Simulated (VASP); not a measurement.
The system is CsCaF3.

```
Cs Ca F
1.0
     4.52053    0.00000    0.00000
     0.00000    4.52053    0.00000
     0.00000    0.00000    4.52053
Cs Ca F
1 1 3
Direct
  0.00000 0.00000 0.00000
  0.50000 0.50000 0.50000
  0.50000 0.50000 0.00000
  0.50000 0.00000 0.50000
  0.00000 0.50000 0.50000
```

The cell comes from a database or a generator and needn't be the stable form of this composition.

| Quantity | Value |
| --- | --- |
| Program | VASP 6.6.1 |
| Task | relaxation of cell and atoms |
| Functional | RPBE |
| Potentials or basis | VASP PAW PBE potentials, release 64 (Cs_sv, Ca_sv, F) |
| Cutoff | 600 eV |
| k mesh | 6 × 6 × 6 |
| Occupations | fermi-dirac, width 0.05 eV |
| Spin | no spin polarisation |

At the start: pressure 5.3 GPa; volume 18.48 Å³/atom.

How do energy, volume and symmetry change on relaxing?

Over 3 steps the energy falls by 31.0 meV/atom and the volume is 20.62 Å³/atom (+11.6 %); space group Pm-3m (No. 221, to 0.05 Å).

The path:
| step | energy change (eV) | largest force (eV/Å) | pressure (GPa) | volume (Å³) |
| --- | --- | --- | --- | --- |
| 1 | 0.0000 | 0.0000 | 5.25 | 92.38 |
| 2 | -0.1497 | 0.0000 | 0.85 | 100.71 |
| 3 | -0.1552 | 0.0000 | -0.08 | 103.08 |

Final structure:
```xyz
5
Lattice="4.6887 0.0000 0.0000 0.0000 4.6887 0.0000 0.0000 0.0000 4.6887" Properties=species:S:1:pos:R:3 pbc="T T T"
Cs    0.0000    0.0000    0.0000
Ca    2.3443    2.3443    2.3443
F     2.3443    2.3443    0.0000
F     2.3443    0.0000    2.3443
F     0.0000    2.3443    2.3443
```

Caveat: the PAW data sets were made with another functional, which shifts forces and pressure a little.

Time and hardware: the RPBE cell relaxation behind this (5 atoms in its input) took 52 s on one MPI rank of Intel Xeon 6975P-C (Granite Rapids). Command: `mpirun -np 1 vasp_std > vasp.out`. The host was shared with other jobs.
